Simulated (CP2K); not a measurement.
# TiSi under changes of volume

One of the cells (14.630 Å³/atom); the others are scaled copies at fixed shape and fractional positions:

```
Ti Si
1.0
     2.78977    0.00000    0.00000
    -0.42506    2.75720    0.00000
     0.00000    0.00000    3.80393
Ti Si
1 1
Direct
  0.50000 0.50000 0.00000
  0.00000 0.00000 0.50000
```

The cell comes from a database or a generator and needn't be the stable form of this composition.

| Item | Value |
| --- | --- |
| Program | CP2K 2026.2 |
| Functional | PBE |
| Potentials or basis | POTENTIAL_UZH Ti GTH-PBE-q12, Si GTH-PBE-q4; TZVP-MOLOPT-PBE-GTH basis |
| Density cutoff | 6123 eV |
| k mesh | 10 × 10 × 7 |
| Occupations | fermi-dirac, width 0.05 eV |
| Spin | no spin polarisation |

| volume (Å³/atom) | energy over the lowest point (meV/atom) | pressure (GPa) |
| --- | --- | --- |
| 13.752 | 24.68 | 9.6 |
| 14.045 | 10.42 | 6.1 |
| 14.337 | 2.50 | 2.9 |
| 14.630 | 0.00 | -0.1 |
| 14.922 | ? | ? |
| 15.215 | 10.09 | -5.0 |
| 15.508 | 21.32 | -7.2 |

Problem. What does the run at 14.922 Å³/atom give?

Solution. Energy over the lowest point 2.55 meV/atom; pressure -2.7 GPa.

Worked out: A Birch-Murnaghan fit of order 3 (a polynomial in V^(-2/3)) to the other rows has its minimum at 14.61 Å³/atom with B0 = V·E''(V) = 139 GPa and B' = 4.4 at fixed shape and positions, which overstates the stiffness. It gives 2.78 meV/atom at 14.922 Å³/atom, against the run's 2.55, and -dE/dV = -2.8 GPa, against -2.7.

Energies are extrapolated to zero smearing.

Caveats: the basis of atomic orbitals isn't converged, which shifts pressures, moduli and gaps.

Time and hardware: 7 timed runs behind this (PBE single point; inputs of 2 atoms) needed 2.4 to 3.1 min of wall time each (median 2.9 min), on one thread of AMD EPYC 7R43 (Zen 3). Launch command: `OMP_NUM_THREADS=1 cp2k.psmp -i tisi_eos.inp -o tisi_eos.out`. The hosts were shared, so the times are rough.
